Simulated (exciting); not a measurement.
# TaC (Fm-3m) in exciting: reference runs, part 2 of 2

exciting sodium.

### 5 Equation of state, PBE, 10.77 Å³/atom (volume scaled by 0.98)

The input, input.xml:

```xml
<input>
  <title>TaC</title>
  <structure speciespath="./" tshift="false">
    <crystal scale="1">
      <basevect>0.000000000000 4.172666626426 4.172666626426</basevect>
      <basevect>4.172666626426 0.000000000000 4.172666626426</basevect>
      <basevect>4.172666626426 4.172666626426 0.000000000000</basevect>
    </crystal>
    <species speciesfile="Ta.xml" rmt="2.3">
      <atom coord="0.000000000000 0.000000000000 0.000000000000"/>
    </species>
    <species speciesfile="C.xml" rmt="1.45">
      <atom coord="0.500000000000 0.500000000000 0.500000000000"/>
    </species>
  </structure>
  <groundstate do="fromscratch" ngridk="10 10 10" rgkmax="7.5" gmaxvr="14" lmaxapw="10" lmaxmat="10" lmaxvr="8" xctype="GGA_PBE" stype="Fermi Dirac" swidth="0.00183747" nempty="14" ValenceRelativity="iora*" epsengy="1e-05" epspot="1e-05" maxscl="60" outputlevel="normal"/>
</input>
```

Potentials or basis: all-electron LAPW+lo, shipped species files, valence relativity iora*.

Command:

```console
OMP_NUM_THREADS=1 exciting_smp
```

INFO.OUT:

```text
================================================================================
EXCITING SODIUM started
[... 10 lines left out ...]

 Lattice vectors (cartesian) :
      0.0000000000      4.1726666264      4.1726666264
      4.1726666264      0.0000000000      4.1726666264
      4.1726666264      4.1726666264      0.0000000000

 Reciprocal lattice vectors (cartesian) :
     -0.7528980709      0.7528980709      0.7528980709
      0.7528980709     -0.7528980709      0.7528980709
      0.7528980709      0.7528980709     -0.7528980709

 Unit cell volume                           :     145.3018221541
 Brillouin zone volume                      :       1.7071376653

 Species :    1 (Ta)
     parameters loaded from                 :    Ta.xml
     name                                   :    tantalum
     nuclear charge                         :     -73.00000000
     electronic charge                      :      73.00000000
     atomic mass                            :  329847.84330000
     muffin-tin radius                      :       2.30000000
     # of radial points in muffin-tin       :     450

     atomic positions (lattice) :
       1 :   0.00000000  0.00000000  0.00000000

 Species :    2 (C)
     parameters loaded from                 :    C.xml
     name                                   :    carbon
     nuclear charge                         :      -6.00000000
     electronic charge                      :       6.00000000
     atomic mass                            :   21894.16673000
     muffin-tin radius                      :       1.45000000
     # of radial points in muffin-tin       :     250

     atomic positions (lattice) :
       1 :   0.50000000  0.50000000  0.50000000

 Total number of atoms per unit cell        :       2

 Spin treatment                             :    spin-unpolarised

 Number of Bravais lattice symmetries       :      48
 Number of crystal symmetries               :      48

 k-point grid                               :      10   10   10
 Total number of k-points                   :      47
 k-point set is reduced with crystal symmetries

 R^MT_min * |G+k|_max (rgkmax)              :       7.50000000
 Species with R^MT_min                      :       2 (C)
 Maximum |G+k| for APW functions            :       5.17241379
 Maximum |G| for potential and density      :      14.00000000

 G-vector grid sizes                        :      27    27    27
 Total number of G-vectors                  :    6735

 Maximum angular momentum used for
     APW functions                          :      10
     computing H and O matrix elements      :      10
     potential and density                  :       8
     inner part of muffin-tin               :       2

 Total nuclear charge                       :     -79.00000000
 Total electronic charge                    :      79.00000000
 Total core charge                          :      48.00000000
 Total valence charge                       :      31.00000000

 Number of empty states                     :      14
 Total number of valence states             :      30

 Maximum Hamiltonian size                   :     379
 Maximum number of plane-waves              :     348
 Total number of local-orbitals             :      31

 Exchange-correlation type                  :      20
     Perdew-Burke-Ernzerhof, Phys. Rev. Lett. 77, 3865 (1996)
     Generalised gradient approximation (GGA)

 Smearing scheme                            :    Fermi-Dirac
 Smearing width                             :       0.00183747

 Using multisecant Broyden potential mixing
[... 16 lines left out ...]
+ SCF iteration number :    1                                                  +
++++++++++++++++++++++++++++++++++++++++++++++++++++++++++++++++++++++++++++++++
 Total energy                               :    -15642.46887693
 _______________________________________________________________
 Fermi energy                               :         0.57238780
 Kinetic energy                             :     17595.98706555
 Coulomb energy                             :    -32915.54048542
 Exchange energy                            :      -318.27839220
 Correlation energy                         :        -4.63706485
[... 486 lines left out ...]
 RMS change in effective potential (target) :  0.252393E-07  ( 0.100000E-04)
 Absolute change in total energy   (target) :  0.473696E-06  ( 0.100000E-04)
 Charge distance                   (target) :  0.170052E-09  ( 0.100000E-04)

++++++++++++++++++++++++++++++++++++++++++++++++++++++++++++++++++++++++++++++++
| Convergency criteria checked for the last 2 iterations                       +
| Convergence targets achieved. Performing final SCF iteration                 +
++++++++++++++++++++++++++++++++++++++++++++++++++++++++++++++++++++++++++++++++
 Total energy                               :    -15664.26477902
 _______________________________________________________________
 Fermi energy                               :         0.59154082
 Kinetic energy                             :     17579.98302979
 Coulomb energy                             :    -32921.14453334
 Exchange energy                            :      -318.44568472
 Correlation energy                         :        -4.65759074

 DOS at Fermi energy (states/Ha/cell)       :         6.68680134

 Electron charges :
     core                                   :        48.00000000
     core leakage                           :         0.00008662
     valence                                :        31.00000000
     interstitial                           :         4.37834306
     charge in muffin-tin spheres :
                  atom     1    Ta          :        70.29623693
                  atom     2     C          :         4.32542002
     total charge in muffin-tins            :        74.62165694
     total charge                           :        79.00000000

++++++++++++++++++++++++++++++++++++++++++++++++++++++++++++++++++++++++++++++++
[... 7 lines left out ...]

--------------------------------------------------------------------------------
- CAUTION! Warnings have been written in file WARNING.OUT !                    -
--------------------------------------------------------------------------------
================================================================================
| EXCITING SODIUM stopped                                                      =
================================================================================
```

WARNINGS.OUT:

```text
Inversion symmetry is present. Consider using input%groundstate%solver%type = "inversionsymmetry"
```

What came out:

* Free energy: -426246.3614 eV
* Band gap on the k mesh: none (metal or under the smearing width)
* All electrons inside the program's atomic spheres: Ta 70.30; C 4.33 (radii Ta 2.3, C 1.45 bohr)

Caveat: the log's total energy holds no entropy term; the free energy is that total less TS from the occupations.

### 6 Equation of state, PBE, 10.99 Å³/atom

input.xml: that of step 5 with these lines changed.

```diff
@@ -4,5 +4,5 @@
     <crystal scale="1">
-      <basevect>0.000000000000 4.172666626426 4.172666626426</basevect>
-      <basevect>4.172666626426 0.000000000000 4.172666626426</basevect>
-      <basevect>4.172666626426 4.172666626426 0.000000000000</basevect>
+      <basevect>0.000000000000 4.200861175043 4.200861175043</basevect>
+      <basevect>4.200861175043 0.000000000000 4.200861175043</basevect>
+      <basevect>4.200861175043 4.200861175043 0.000000000000</basevect>
     </crystal>
```

Potentials or basis: all-electron LAPW+lo, shipped species files, valence relativity iora*.

Command:

```console
OMP_NUM_THREADS=1 exciting_smp
```

It converged, with:

* Free energy: -426246.3898 eV
* Band gap on the k mesh: none (metal or under the smearing width)
* All electrons inside the program's atomic spheres: Ta 70.26; C 4.31 (radii Ta 2.3, C 1.45 bohr)

Caveat: the log's total energy holds no entropy term; the free energy is that total less TS from the occupations.

### 7 Equation of state, PBE, 11.21 Å³/atom (volume scaled by 1.02)

input.xml: that of step 6 with these lines changed.

```diff
@@ -4,5 +4,5 @@
     <crystal scale="1">
-      <basevect>0.000000000000 4.200861175043 4.200861175043</basevect>
-      <basevect>4.200861175043 0.000000000000 4.200861175043</basevect>
-      <basevect>4.200861175043 4.200861175043 0.000000000000</basevect>
+      <basevect>0.000000000000 4.228682258598 4.228682258598</basevect>
+      <basevect>4.228682258598 0.000000000000 4.228682258598</basevect>
+      <basevect>4.228682258598 4.228682258598 0.000000000000</basevect>
     </crystal>
```

Command:

```console
OMP_NUM_THREADS=1 exciting_smp
```

The run converged. Its results:

```yaml
Free_energy: -426246.3990 eV
Band_gap_on_the_k_mesh: none (metal or under the smearing width)
All_electrons_inside_the_program's_atomic_spheres: Ta 70.22; C 4.29 (radii Ta 2.3, C 1.45 bohr)
```

Caveat: the log's total energy holds no entropy term; the free energy is that total less TS from the occupations.

### 8 Equation of state, PBE, 11.42 Å³/atom (volume scaled by 1.04)

input.xml: that of step 7 with these lines changed.

```diff
@@ -4,5 +4,5 @@
     <crystal scale="1">
-      <basevect>0.000000000000 4.228682258598 4.228682258598</basevect>
-      <basevect>4.228682258598 0.000000000000 4.228682258598</basevect>
-      <basevect>4.228682258598 4.228682258598 0.000000000000</basevect>
+      <basevect>0.000000000000 4.256142003653 4.256142003653</basevect>
+      <basevect>4.256142003653 0.000000000000 4.256142003653</basevect>
+      <basevect>4.256142003653 4.256142003653 0.000000000000</basevect>
     </crystal>
```

Command:

```console
OMP_NUM_THREADS=1 exciting_smp
```

The run converged. Its results:

* Free energy: -426246.3907 eV
* Band gap on the k mesh: none (metal or under the smearing width)
* All electrons inside the program's atomic spheres: Ta 70.19; C 4.28 (radii Ta 2.3, C 1.45 bohr)

Caveat: the log's total energy holds no entropy term; the free energy is that total less TS from the occupations.

### 9 Equation of state, PBE, 11.64 Å³/atom (volume scaled by 1.06)

input.xml: that of step 8 with these lines changed.

```diff
@@ -4,5 +4,5 @@
     <crystal scale="1">
-      <basevect>0.000000000000 4.256142003653 4.256142003653</basevect>
-      <basevect>4.256142003653 0.000000000000 4.256142003653</basevect>
-      <basevect>4.256142003653 4.256142003653 0.000000000000</basevect>
+      <basevect>0.000000000000 4.283251919205 4.283251919205</basevect>
+      <basevect>4.283251919205 0.000000000000 4.283251919205</basevect>
+      <basevect>4.283251919205 4.283251919205 0.000000000000</basevect>
     </crystal>
```

Potentials or basis: all-electron LAPW+lo, shipped species files, valence relativity iora*.

Command:

```console
OMP_NUM_THREADS=1 exciting_smp
```

It converged, with:

```yaml
Free_energy: -426246.3670 eV
Band_gap_on_the_k_mesh: none (metal or under the smearing width)
All_electrons_inside_the_program's_atomic_spheres: Ta 70.16; C 4.26 (radii Ta 2.3, C 1.45 bohr)
```

Caveat: the log's total energy holds no entropy term; the free energy is that total less TS from the occupations.

### 10 Equation of state, PBE

Potentials or basis: all-electron LAPW+lo, shipped species files, valence relativity iora*.

No new run: the results of the series are fitted here.

What came out:

| Item | Value |
| --- | --- |
| Equilibrium volume | 11.21 Å³/atom |
| Bulk modulus | 322 GPa |
| Pressure derivative of the bulk modulus | 4.1 |

Energy against volume, from the lowest point:
| volume (Å³/atom) | energy (meV/atom) |
| --- | --- |
| 10.326 | 80.10 |
| 10.546 | 43.57 |
| 10.766 | 18.78 |
| 10.985 | 4.61 |
| 11.205 | 0.00 |
| 11.425 | 4.14 |
| 11.645 | 16.03 |

Spin-orbit coupling is left out, which matters for the levels of Ta. PBE usually gives volumes a little too large and moduli too small.
